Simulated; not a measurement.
## InAs under changes of volume

One of the cells (27.489 Å³/atom); the others are scaled copies at fixed shape and fractional positions:

```
CELL_PARAMETERS angstrom
0.00000 3.01800 3.01800
3.01800 0.00000 3.01800
3.01800 3.01800 0.00000
ATOMIC_POSITIONS crystal
In 0.00000 0.00000 0.00000
As 0.75000 0.75000 0.75000
```

- Program: an electronic-structure code
- Functional: r2SCAN
- Potentials or basis: all-electron LAPW, scalar-relativistic
- Cutoff: 283 eV (chosen from the basis error)
- Basis error allowed: 0.001 eV/atom
- k mesh: 8 × 8 × 8
- Occupations: fermi-dirac, width 0.05 eV
- Spin: no spin polarisation

```tsv
volume (Å³/atom)	energy over the lowest point (meV/atom)	pressure (GPa)	gap on the mesh (eV)
25.840	53.50	7.1	0.63
26.389	32.31	5.3	0.51
26.939	16.94	3.7	0.40
27.489	6.79	2.3	0.28
28.039	1.32	1.0	0.18
28.588	0.00	-0.2	none
29.138	?	?	?
```

Task: What does the run at 29.138 Å³/atom give?

Result: Energy over the lowest point 2.35 meV/atom; pressure -1.2 GPa; gap on the mesh none.

Worked out: A Birch-Murnaghan fit of order 3 (a polynomial in V^(-2/3)) to the other rows has its minimum at 28.50 Å³/atom with B0 = V·E''(V) = 57 GPa and B' = 4.9. It gives 2.40 meV/atom at 29.138 Å³/atom, against the run's 2.35, and -dE/dV = -1.2 GPa, against -1.2.

Energies are extrapolated to zero smearing.

Caveats: spin-orbit coupling is left out, which moves the levels of the heavy elements (some runs).

A gap of «none» marks a metal or a gap under the smearing width.

Run times: 7 timed runs behind this (r2SCAN single point; inputs of 2 atoms) needed 42 to 50 s of wall time each (median 45 s), on one thread of Intel Xeon at 2.5 GHz (Skylake/Cascade Lake). Launch command: `dft run input.yaml --threads 1 --pin off --max-ram 3072MiB --backend cpu --events-out ev --progress --plain --runs-dir out`. The hosts were shared, so the times are rough. The program was a development build.
